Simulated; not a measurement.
# ZnIn2Te4: a trial structure relaxed, part 3 of 3

Where does ZnIn2Te4 go from the start given, structure reported for this formula (I-4, No. 82)?

DFT PBE, scalar-relativistic, plane waves, PAW. The steps go on from the part before.

### Step 4. The relaxation

The COD entry's cell or inner coordinates are ideal or old and differ from later refinements, so a difference from it is no clean test against experiment.

File input.yaml:

```yaml
crystal:
  lattice:
    - [-3.1297657617, 3.1297657617, 6.2888700874]
    - [3.1297657617, -3.1297657617, 6.2888700874]
    - [3.1297657617, 3.1297657617, -6.2888700874]
  atoms:
    - { symbol: Zn, position: [0.0, 0.0, 0.0] }
    - { symbol: In, position: [0.5, 0.5, 0.0] }
    - { symbol: In, position: [0.75, 0.25, 0.5] }
    - { symbol: Te, position: [0.3464313933, 0.3946214998, 0.478376605] }
    - { symbol: Te, position: [0.6053785002, 0.0837551052, 0.9518098935] }
    - { symbol: Te, position: [0.9162448948, 0.8680547883, 0.521623395] }
    - { symbol: Te, position: [0.1319452117, 0.6535686067, 0.0481901065] }
basis:
  ecutwfc: 420
kpoints:
  mp_grid: { grid: [6, 6, 6] }
hamiltonian:
  xc: pbe
scf:
  occupations: { method: gaussian, width: 0.02 }
output:
  forces: true
  stress: true
  eigenvalues: true
relax:
  adjacent_minimum: "off"
  f_tol: 0.01
  max_steps: 80
  cell: { stress_tol: 0.05 }
```

Started as:

```
$ dft run input.yaml --threads 1 --pin off --max-ram 2560MiB --backend cpu --events-out ev --progress --plain --runs-dir out
```

Standard output:

```text
Warning: RAYON_NUM_THREADS=1 ignored (pool sized by the plan → 1); use --threads N
Engine: dft, aarch64-unknown-linux-gnu
Pseudopotentials: kind: paw
Pseudopotential: Zn, paw, valence charge 12, recommended cutoff 420 eV (normal), Zn.paw
Pseudopotential: In, paw, valence charge 13, recommended cutoff 420 eV (normal), In.paw
Pseudopotential: Te, paw, valence charge 16, recommended cutoff 420 eV (normal), Te.paw
Functional definition: PBE
  parameter kappa = 0.804
  parameter beta = 0.06672455060314922
  exchange = pbe_x(kappa = kappa, mu = beta*pi^2/3)
  correlation = pbe_c(beta = beta)
Crystal: 7 atoms, lattice volume = 246.409 Å³
Basis set: ecut = 420 eV, 4877 PW (Γ), exchange–correlation on 108×108×108 points (8 copies of the dense FFT grid, shifted against one another)
Bands: 62, of which v1, the nominal top of the filled ones, is band 51 counted from 1 (50 counted from 0)
Symmetry: 4 space group operations
Space group: I-4 (ITA 82), of the structure as read, at distance tolerance 6.3e-5 Å
k-points: 36 of 216 (time reversal used)
Non-local potential: Zn, projectors of the file, l = 0: 2, l = 1: 2, l = 2: 3, l = 3: 1
Non-local potential: In, projectors of the file, l = 0: 2, l = 1: 2, l = 2: 2, l = 3: 2
Non-local potential: Te, projectors of the file, l = 0: 2, l = 1: 2, l = 2: 2, l = 3: 2
PAW form: soft (Blöchl's): semilocal exchange-correlation on the pseudo side does not see the compensation charge
PAW one-centre angular grid: Zn, 590 points (default); XC on 64 Gauss nodes
PAW one-centre angular grid: In, 590 points (default); XC on 64 Gauss nodes
PAW one-centre angular grid: Te, 590 points (default); XC on 64 Gauss nodes
Initial density: superposition of atomic densities (neutral atoms: chi_scale 0, normalization atom), corrected by the library's trained network
Initial wavefunctions: pseudopotential atomic-orbital guess
Functional: x = pbe(κ = 0.804, μ = 0.2195149727645171), c = pbe(β = 0.06672455060314922)
SCF iter   1: F=—  HF=-42437.223659 eV  |F-HF|=—  |Δ(HF+E_count)|=         —  Δρ=8.87e-4  dr2=2.47e-3  ethr=1.77e-3  ⟨swp⟩=6.9  Hψ=9030  notcnv=0  defer=9
preconditioner: auto → Resta (q_TF=auto, 2.355 Å⁻¹)  ε∞=3.4  [insulator: Δε(μ)=0.854 eV  Ē_g=11.909 eV  σ=0.020 eV  W_gap=1.00  n_scr=60 (ndim 8)  ℏωp=18.6 eV  f_vac=0.091  D(μ)=0.00/eV (n_scr^D=0)  ε∞_Penn≈3.4]
SCF iter   2: F=—  HF=-42437.219302 eV  |F-HF|=—  |Δ(HF+E_count)|=   4.36e-3  Δρ=6.22e-4  dr2=1.00e-3  ethr=2.42e-6  ⟨swp⟩=2.8  Hψ=4818  notcnv=0  defer=148
SCF iter   3: F=—  HF=-42437.219357 eV  |F-HF|=—  |Δ(HF+E_count)|=   5.49e-5  Δρ=2.70e-4  dr2=2.11e-4  ethr=9.85e-7  ⟨swp⟩=2.0  Hψ=3196  notcnv=0  defer=148
SCF iter   4: F=—  HF=-42437.219521 eV  |F-HF|=—  |Δ(HF+E_count)|=   1.64e-4  Δρ=1.42e-4  dr2=4.08e-5  ethr=2.07e-7  ⟨swp⟩=2.0  Hψ=3196  notcnv=0  defer=148
SCF iter   5: F=—  HF=-42437.219571 eV  |F-HF|=—  |Δ(HF+E_count)|=   5.03e-5  Δρ=7.49e-5  dr2=1.64e-5  ethr=4.00e-8  ⟨swp⟩=2.0  Hψ=2692  notcnv=0  defer=148
SCF iter   6: F=—  HF=-42437.219576 eV  |F-HF|=—  |Δ(HF+E_count)|=   5.10e-6  Δρ=1.64e-5  dr2=7.92e-7  ethr=1.61e-8  ⟨swp⟩=2.0  Hψ=3196  notcnv=0  defer=148
SCF iter   7: F=-42437.219577 eV  HF=-42437.219577 eV  |F-HF|=8.56e-9  |Δ(HF+E_count)|=   9.06e-7  Δρ=4.49e-6  dr2=4.82e-8  ethr=9.80e-11  ⟨swp⟩=9.2  Hψ=10981  notcnv=0
SCF 1 converged in 7 iterations: F = -42437.219577 eV  dr2 = 4.82e-8
relax step   1: F+E_penalty+E_count = -42437.21957721 eV  Δ(F+E_penalty+E_count) = +0.000e0 eV  max|allowed force component| = 2.245e-2 eV/Å  Δτ_max = 0.0000 Å  P = +0.047 GPa  Ω = 246.409 Å³  (7 SCF iters, dr2 threshold 1.00e-7 eV, accepted)
Crystal: 7 atoms, lattice volume = 245.900 Å³
Basis set: ecut = 420 eV, 4845 PW (Γ), exchange–correlation on 108×108×108 points (8 copies of the dense FFT grid, shifted against one another)
Initial density: handed on by an earlier stage of this run
Initial wavefunctions: those handed on with the density
iter 1 solved again at ethr=5.49e-7 eV; its pass at ethr=3.10e-3 eV (dr2=5.60e-4 eV) is discarded
SCF iter   1: F=—  HF=-42437.219860 eV  |F-HF|=—  |Δ(HF+E_count)|=         —  Δρ=4.96e-4  dr2=6.21e-4  ethr=5.49e-7  ⟨swp⟩=3.0  Hψ=9892  notcnv=0
preconditioner: auto → Resta (q_TF=auto, 2.356 Å⁻¹)  ε∞=3.5  [insulator: Δε(μ)=0.840 eV  Ē_g=11.901 eV  σ=0.020 eV  W_gap=1.00  n_scr=60 (ndim 8)  ℏωp=18.6 eV  f_vac=0.087  D(μ)=0.00/eV (n_scr^D=0)  ε∞_Penn≈3.5]
SCF iter   2: F=—  HF=-42437.219720 eV  |F-HF|=—  |Δ(HF+E_count)|=   1.39e-4  Δρ=2.39e-4  dr2=1.04e-4  ethr=5.49e-7  ⟨swp⟩=2.0  Hψ=3780  notcnv=0
SCF iter   3: F=—  HF=-42437.219715 eV  |F-HF|=—  |Δ(HF+E_count)|=   5.66e-6  Δρ=1.01e-4  dr2=1.74e-5  ethr=1.02e-7  ⟨swp⟩=2.0  Hψ=2844  notcnv=0
SCF iter   4: F=—  HF=-42437.219750 eV  |F-HF|=—  |Δ(HF+E_count)|=   3.55e-5  Δρ=5.25e-5  dr2=4.91e-6  ethr=1.71e-8  ⟨swp⟩=2.0  Hψ=2860  notcnv=0
SCF iter   5: F=—  HF=-42437.219749 eV  |F-HF|=—  |Δ(HF+E_count)|=   1.31e-6  Δρ=1.23e-5  dr2=3.45e-7  ethr=4.81e-9  ⟨swp⟩=2.0  Hψ=2761  notcnv=0
SCF iter   6: F=-42437.219749 eV  HF=-42437.219749 eV  |F-HF|=9.51e-9  |Δ(HF+E_count)|=   1.87e-7  Δρ=2.15e-6  dr2=1.50e-8  ethr=3.75e-11  ⟨swp⟩=4.3  Hψ=8814  notcnv=0
SCF 2 converged in 6 iterations: F = -42437.219749 eV  dr2 = 1.50e-8
relax step   2: F+E_penalty+E_count = -42437.21974915 eV  Δ(F+E_penalty+E_count) = -1.719e-4 eV  max|allowed force component| = 2.865e-2 eV/Å  Δτ_max = 0.0137 Å  P = -0.028 GPa  Ω = 245.900 Å³  energy of the carried Pulay correction = +1.018e-4 eV  (6 SCF iters, dr2 threshold 3.83e-8 eV, accepted)
Crystal: 7 atoms, lattice volume = 246.290 Å³
Basis set: ecut = 420 eV, 4861 PW (Γ), exchange–correlation on 108×108×108 points (8 copies of the dense FFT grid, shifted against one another)
iter 1 solved again at ethr=1.53e-7 eV; its pass at ethr=3.10e-3 eV (dr2=1.56e-4 eV) is discarded
SCF iter   1: F=—  HF=-42437.220096 eV  |F-HF|=—  |Δ(HF+E_count)|=         —  Δρ=2.63e-4  dr2=1.75e-4  ethr=1.53e-7  ⟨swp⟩=2.8  Hψ=9302  notcnv=0
preconditioner: auto → Resta (q_TF=auto, 2.356 Å⁻¹)  ε∞=3.5  [insulator: Δε(μ)=0.852 eV  Ē_g=11.902 eV  σ=0.020 eV  W_gap=1.00  n_scr=60 (ndim 8)  ℏωp=18.6 eV  f_vac=0.088  D(μ)=0.00/eV (n_scr^D=0)  ε∞_Penn≈3.5]
SCF iter   2: F=—  HF=-42437.220058 eV  |F-HF|=—  |Δ(HF+E_count)|=   3.80e-5  Δρ=1.28e-4  dr2=2.93e-5  ethr=1.53e-7  ⟨swp⟩=2.0  Hψ=3492  notcnv=0
SCF iter   3: F=—  HF=-42437.220096 eV  |F-HF|=—  |Δ(HF+E_count)|=   3.80e-5  Δρ=4.91e-5  dr2=4.11e-6  ethr=2.87e-8  ⟨swp⟩=2.1  Hψ=2912  notcnv=0
SCF iter   4: F=—  HF=-42437.220096 eV  |F-HF|=—  |Δ(HF+E_count)|=   1.00e-7  Δρ=2.81e-5  dr2=1.34e-6  ethr=4.03e-9  ⟨swp⟩=2.0  Hψ=2910  notcnv=0
SCF iter   5: F=—  HF=-42437.220095 eV  |F-HF|=—  |Δ(HF+E_count)|=   4.42e-7  Δρ=5.78e-6  dr2=7.83e-8  ethr=1.32e-9  ⟨swp⟩=2.0  Hψ=2790  notcnv=0
SCF iter   6: F=-42437.220095 eV  HF=-42437.220095 eV  |F-HF|=3.12e-9  |Δ(HF+E_count)|=   5.19e-8  Δρ=1.19e-6  dr2=4.27e-9  ethr=5.03e-11  ⟨swp⟩=5.7  Hψ=8060  notcnv=0
SCF 3 converged in 6 iterations: F = -42437.220095 eV  dr2 = 4.27e-9
relax step   3: F+E_penalty+E_count = -42437.22009544 eV  Δ(F+E_penalty+E_count) = -3.463e-4 eV  max|allowed force component| = 2.312e-3 eV/Å  Δτ_max = 0.0076 Å  P = -0.003 GPa  Ω = 246.290 Å³  energy of the carried Pulay correction = +2.381e-5 eV  (6 SCF iters, dr2 threshold 5.13e-8 eV, accepted)
Initial wavefunctions: pseudopotential atomic-orbital guess (no wavefunctions were taken with the density)
iter 1 solved again at ethr=6.06e-7 eV; its pass at ethr=3.10e-3 eV (dr2=6.18e-4 eV) is discarded
SCF iter   1: F=—  HF=-42437.219903 eV  |F-HF|=—  |Δ(HF+E_count)|=         —  Δρ=3.58e-5  dr2=7.44e-8  ethr=6.06e-7  ⟨swp⟩=3.4  Hψ=15172  notcnv=0
eigensolver tolerance schedule: the retry pair's looser diagonalisation over-reported the residual by 8312.02 of it (diagonalisation noise at an unbounded share of the residual, at the tolerance the schedule requests for it); recorded, not acted on — ethr = c·dr2/N_el stays at c = 1.0e-1
preconditioner: auto → Resta (q_TF=auto, 2.356 Å⁻¹)  ε∞=3.4  [insulator: Δε(μ)=0.850 eV  Ē_g=11.903 eV  σ=0.020 eV  W_gap=1.00  n_scr=60 (ndim 8)  ℏωp=18.6 eV  f_vac=0.088  D(μ)=0.00/eV (n_scr^D=0)  ε∞_Penn≈3.4]
SCF iter   2: F=—  HF=-42437.220038 eV  |F-HF|=—  |Δ(HF+E_count)|=   1.35e-4  Δρ=1.81e-5  dr2=2.06e-8  ethr=7.29e-11  ⟨swp⟩=3.0  Hψ=4490  notcnv=0
SCF iter   3: F=—  HF=-42437.220069 eV  |F-HF|=—  |Δ(HF+E_count)|=   3.14e-5  Δρ=2.32e-6  dr2=3.23e-9  ethr=2.02e-11  ⟨swp⟩=2.0  Hψ=2946  notcnv=0
SCF iter   4: F=—  HF=-42437.220069 eV  |F-HF|=—  |Δ(HF+E_count)|=   3.48e-7  Δρ=4.70e-7  dr2=4.83e-10  ethr=3.17e-12  ⟨swp⟩=2.0  Hψ=2844  notcnv=0
SCF iter   5: F=—  HF=-42437.220069 eV  |F-HF|=—  |Δ(HF+E_count)|=   1.88e-9  Δρ=1.80e-7  dr2=1.04e-10  ethr=1.00e-12  ⟨swp⟩=2.0  Hψ=2412  notcnv=0
SCF iter   6: F=-42437.220069 eV  HF=-42437.220069 eV  |F-HF|=6.55e-11  |Δ(HF+E_count)|=  6.69e-10  Δρ=5.68e-8  dr2=9.96e-12  ethr=1.00e-12  ⟨swp⟩=5.0  Hψ=7347  notcnv=0
SCF 4 converged in 6 iterations: F = -42437.220069 eV  dr2 = 9.96e-12
relax step   4: F+E_penalty+E_count = -42437.22006938 eV  Δ(F+E_penalty+E_count) = +2.606e-5 eV  max|allowed force component| = 2.312e-3 eV/Å  Δτ_max = 0.0000 Å  P = -0.003 GPa  Ω = 246.290 Å³  stress off target by 1.56e-2 GPa  SCF on the basis re-selected at this cell (its energy is not comparable with the rows above)  (6 SCF iters)
basis re-selected at this cell: Δ(F+E_penalty+E_count) = +2.606e-5 eV, ΔP = -0.000 GPa vs the last step (what re-selecting the basis moved, of the pressure what is left beyond the Pulay correction that the steps carried, after the strain that the cell walked since its last selection, with what the two solves' SCF thresholds leave and, on support functions, any second-order correction that the steps lacked; it is no measure of the basis error at this ecutwfc). This SCF's stress stands 1.56e-2 GPa from its target on what of the cell is left free (relax.cell.stress_tol is 5.00e-2 GPa) and its largest allowed force component is 2.31e-3 eV/Å (relax.f_tol is 1.00e-2 eV/Å): within both
SCF converged after 6 iterations
Free energy (F): -42437.220069 eV
Harris-Foulkes:  -42437.220069 eV  (|F-HF|=6.55e-11)
Internal energy: -42437.220069 eV  (E = F + TS)
E sigma→0 (E₀):  -42437.220069 eV
Fermi energy:    6.698762 eV
--- Per-component energies (eV) ---
  E_band       = -1299.333349
  E_kinetic    = 1334.971346
  E_local      = -10597.831862  (includes V_loc(G=0)·N_el)
  E_nonlocal   = 107.839181
  E_hartree    = 5522.367882
  E_xc         = -1061.927468
  E_vxc        = -662.932007  (∫ρ·V_xc dr)
  E_paw        = -28788.577309  (= ΣΔE_a)
  E_vpaw       = -2526.114731  (= ΣTr[D̂ρ^β])
  E_aug_tail   = -0.001064  (compensation charges beyond the density's cutoff)
  E_ewald      = -8954.060775
  E_smearing   = -0.000000  (= −TS)
  E_closure    = -0.000000  (closes the sum)
  Σ components = -42437.220069   (vs F -42437.220069, Δ=0.00e0)
--- Forces (eV/Å), atoms counted from 1 ---
  atom   1  Zn     0.00000000     0.00000000     0.00000000
  atom   2  In     0.00000000    -0.00000000     0.00000000
  atom   3  In    -0.00000000    -0.00000000     0.00000000
  atom   4  Te     0.00078060     0.00092086    -0.00231216
  atom   5  Te     0.00092086    -0.00078060     0.00231216
  atom   6  Te    -0.00078060    -0.00092086    -0.00231216
  atom   7  Te    -0.00092086     0.00078060     0.00231216
  max |Σ_I F_I| component: 1.37e-17 eV/Å
--- Stress (GPa, compression-positive) ---
       -0.012261       0.000000      -0.000000
       -0.000000      -0.012261      -0.000000
       -0.000000      -0.000000       0.015629
  P = ⅓ Tr σ = -0.0030 GPa (-0.030 kbar)
--- Band table (eV; the first three rows and the last of 36) ---
  k-point 0: bands = ["-29.9128", "-29.9126", "-29.9115", "-29.9115", "-29.9100", "-29.9098", "-29.9098", "-29.9097", "-29.8354", "-29.8351", "-29.8345", "-29.8345", "-29.8161", "-29.8157", "-29.8150", "-29.8150", "-29.7964", "-29.7959", "-29.7957", "-29.7957", "-8.1634", "-8.1560", "-8.1560", "-8.0985", "-8.0799", "-8.0799", "-8.0523", "-8.0441", "-8.0367", "-8.0202", "-5.1145", "-3.8681", "-3.8301", "-3.8301", "-0.2722", "-0.2380", "-0.2380", "-0.2311", "-0.2167", "0.7471", "1.2506", "2.7726", "3.2929", "3.8085", "3.8085", "3.9097", "4.4368", "4.4368", "6.1959", "6.2735", "6.2735", "7.1237", "7.8077", "8.5357", "9.9962", "10.1435", "10.1435", "10.3981", "10.9075", "10.9075", "12.0791", "12.2129"]
  k-point 1: bands = ["-29.9126", "-29.9125", "-29.9116", "-29.9116", "-29.9100", "-29.9098", "-29.9098", "-29.9097", "-29.8354", "-29.8351", "-29.8346", "-29.8346", "-29.8160", "-29.8157", "-29.8150", "-29.8150", "-29.7964", "-29.7959", "-29.7957", "-29.7957", "-8.1673", "-8.1545", "-8.1513", "-8.0999", "-8.0843", "-8.0807", "-8.0516", "-8.0429", "-8.0365", "-8.0202", "-4.9839", "-3.9402", "-3.9260", "-3.8490", "-0.2766", "-0.2527", "-0.2428", "-0.2283", "-0.2133", "0.8238", "1.3012", "2.5981", "3.3411", "3.5622", "3.9353", "4.2364", "4.6121", "4.6601", "5.1475", "5.8662", "6.2220", "7.9341", "8.1176", "9.2464", "9.6034", "9.9612", "10.3996", "10.5541", "10.7366", "11.0283", "11.7498", "12.2315"]
  k-point 2: bands = ["-29.9123", "-29.9123", "-29.9119", "-29.9118", "-29.9100", "-29.9099", "-29.9098", "-29.9097", "-29.8352", "-29.8351", "-29.8346", "-29.8346", "-29.8159", "-29.8155", "-29.8151", "-29.8151", "-29.7963", "-29.7959", "-29.7957", "-29.7957", "-8.1724", "-8.1517", "-8.1424", "-8.1031", "-8.0949", "-8.0819", "-8.0504", "-8.0406", "-8.0362", "-8.0204", "-4.6409", "-4.1284", "-4.0877", "-3.9123", "-0.2966", "-0.2494", "-0.2431", "-0.2324", "-0.2097", "0.8865", "1.1877", "2.1816", "3.2651", "3.7420", "4.2302", "4.6716", "4.7407", "4.9751", "5.0925", "5.4973", "6.0371", "8.0659", "8.0931", "8.9413", "10.1069", "10.1862", "10.6065", "10.7522", "10.9336", "11.3580", "11.7871", "12.0053"]
  k-point 35: bands = ["-29.9127", "-29.9126", "-29.9115", "-29.9115", "-29.9101", "-29.9098", "-29.9098", "-29.9097", "-29.8353", "-29.8352", "-29.8345", "-29.8345", "-29.8164", "-29.8154", "-29.8149", "-29.8149", "-29.7967", "-29.7957", "-29.7957", "-29.7956", "-8.1623", "-8.1623", "-8.1390", "-8.1260", "-8.0722", "-8.0722", "-8.0558", "-8.0415", "-8.0373", "-8.0193", "-4.5777", "-4.5702", "-3.8442", "-3.8442", "-0.3079", "-0.2679", "-0.2505", "-0.2505", "-0.2238", "0.9572", "1.3203", "2.9272", "3.9881", "4.1558", "4.1558", "4.4487", "4.5591", "4.9015", "4.9015", "5.4572", "5.4572", "7.5890", "7.6027", "8.5382", "8.5382", "8.8081", "9.0580", "9.8472", "11.2336", "12.1634", "12.1634", "12.7539"]
--- Relaxed structure (3 steps of the walk, 3 accepted, 1 SCFs on fresh bases) ---
  F+E_penalty+E_count = -42437.22006938 eV   max|allowed force component| = 2.312e-3 eV/Å   (the final SCF, on the basis selected at the relaxed cell)
  cell:  # Å, volume = 246.2898 Å³
    - [-3.125655538053284, 3.125655538053284, 6.302374326912403]
    - [3.125655538053284, -3.125655538053284, 6.302374326912403]
    - [3.125655538053284, 3.125655538053284, -6.302374326912403]
  atoms:
    - { symbol: Zn, position: [-4.925718689947392e-20, -4.925718689947405e-20, -1.8458870132315373e-34] }
    - { symbol: In, position: [0.49999999999999994, 0.49999999999999994, -1.932556502919849e-19] }
    - { symbol: In, position: [0.7500000000000001, 0.24999999999999997, 0.5000000000000001] }
    - { symbol: Te, position: [0.3462662007668463, 0.39554357638541904, 0.4784930355121315] }
    - { symbol: Te, position: [0.6044564236145812, 0.08294945912671259, 0.9507226243814274] }
    - { symbol: Te, position: [0.9170505408732876, 0.8677731652547148, 0.5215069644878687] }
    - { symbol: Te, position: [0.13222683474528513, 0.6537337992331539, 0.04927737561857276] }
```

It took 4.2 min on 1 thread of Arm Neoverse V2, shared host; peak memory 0.75 GiB.

Relaxation path:

| step | E - E(step 1) (eV/cell) | largest force component (eV/Å) | pressure (GPa) | volume (Å³) |
| --- | --- | --- | --- | --- |
| 1 | 0.0000 | 0.0225 | 0.05 | 246.41 |
| 2 | -0.0002 | 0.0286 | -0.03 | 245.90 |
| 3 | -0.0005 | 0.0023 | 0.00 | 246.29 |
| 4 | -0.0005 | 0.0023 | 0.00 | 246.29 |

Step 1 is the start. Step 4 repeats the geometry before it on a plane-wave basis chosen anew for that cell, so its energy need not be comparable with the rows above.

Lengths and angles in the start's conventional setting:

|  | before | after | change |
| --- | --- | --- | --- |
| a (Å) | 6.260 | 6.251 | -0.1 % |
| b (Å) | 6.260 | 6.251 | -0.1 % |
| c (Å) | 12.578 | 12.605 | +0.2 % |
| volume (Å³/atom) | 35.20 | 35.18 | 0.0 % |
| shortest distance (Å) | 2.694 | 2.697 | +0.1 % |
| space group (0.01 Å) | I-4 | I-4 | same |

Forces and stress were held to the start's 4 operations: a distortion of lower symmetry was not tested.

### Step 5. Changed: ecutrho_ratio 4, dispersion d3bjatm

File input.yaml:

```yaml
crystal:
  lattice:
    - [-3.1256555381, 3.1256555381, 6.3023743269]
    - [3.1256555381, -3.1256555381, 6.3023743269]
    - [3.1256555381, 3.1256555381, -6.3023743269]
  atoms:
    - { symbol: Zn, position: [0.0, 0.0, 0.0] }
    - { symbol: In, position: [0.5, 0.5, 0.0] }
    - { symbol: In, position: [0.75, 0.25, 0.5] }
    - { symbol: Te, position: [0.3462662008, 0.3955435764, 0.4784930355] }
    - { symbol: Te, position: [0.6044564236, 0.0829494591, 0.9507226244] }
    - { symbol: Te, position: [0.9170505409, 0.8677731653, 0.5215069645] }
    - { symbol: Te, position: [0.1322268347, 0.6537337992, 0.0492773756] }
basis:
  ecutwfc: 420
  ecutrho_ratio: 4
kpoints:
  mp_grid: { grid: [6, 6, 6] }
hamiltonian:
  xc: pbe
  dispersion: d3bjatm
scf:
  occupations: { method: gaussian, width: 0.02 }
output:
  forces: true
  eigenvalues: true
  stress: true
```

Started as:

```
$ dft run input.yaml --threads 1 --pin off --max-ram 2560MiB --backend cpu --events-out ev --progress --plain --runs-dir out
```

Standard output, cut to the lines that bear on the results:

```text
Warning: RAYON_NUM_THREADS=1 ignored (pool sized by the plan → 1); use --threads N
[...]
Pseudopotentials: kind: paw
Pseudopotential: Zn, paw, valence charge 12, recommended cutoff 420 eV (normal), Zn.paw
Pseudopotential: In, paw, valence charge 13, recommended cutoff 420 eV (normal), In.paw
Pseudopotential: Te, paw, valence charge 16, recommended cutoff 420 eV (normal), Te.paw
Functional definition: PBE
[...]
Crystal: 7 atoms, lattice volume = 246.290 Å³
[...]
  atom   4  Te     0.00487770    -0.00299433    -0.00286858
  atom   5  Te    -0.00299433    -0.00487770     0.00286858
  atom   6  Te    -0.00487770     0.00299433    -0.00286858
  atom   7  Te     0.00299433     0.00487770     0.00286858
[...]
--- Stress (GPa, compression-positive) ---
       -1.540314       0.000000      -0.000000
       -0.000000      -1.540314       0.000000
       -0.000000       0.000000      -1.512253
  P = ⅓ Tr σ = -1.5310 GPa (-15.310 kbar)
--- Band table (eV; the first three rows and the last of 36) ---
[...]
```

Run time: 56 s. Hardware: 1 thread of Arm Neoverse V2, shared host; peak memory 0.72 GiB.

```tsv
run	ending	energy change	pressure (GPa)	gap (eV)	force (eV/Å)	cycles	time
step 4	converged	0	0.0	0.85	0.00	-	4.2 min
variant	converged	-309.1 meV/atom (offset of the dispersion model)	-1.5	0.85	0.01	7	56 s
```

Changing the dispersion term moves the energy by -309.1 meV/atom, and the pressure goes from 0.0 to -1.5 GPa. The dispersion term adds attraction between atoms and pulls the pressure down.

### Step 6. Results

This closing draws on all 3 parts. Changes of volume or cell count from the first structure of part 1.

Formation energies count from the elements, computed with the same settings in runs not shown here.

```
                          quantity                                                                       value
               cell (conventional)  a = 6.251 Å, b = 6.251 Å, c = 12.605 Å, α = 90.00°, β = 90.00°, γ = 90.00°
                       space group                                                                I-4 (No. 82)
                            volume                                                               35.18 Å³/atom
                   gap on the mesh                                                                     0.85 eV
formation energy from the elements                                                              -0.381 eV/atom
```

**Reading.** The space group stayed I-4, and from the first guess the volume went from 32.77 to 35.18 Å³/atom. With -0.38 eV/atom it lies under the elements, which doesn't yet make it stable against other compounds of them. Spin-orbit coupling is left out, which matters for the bands of Te.

These are semilocal Kohn-Sham gaps, which aren't the measured quantity. Such gaps usually fall short of the measured ones; spin-orbit coupling, left out here, narrows gaps with Te, so the two errors partly cancel.
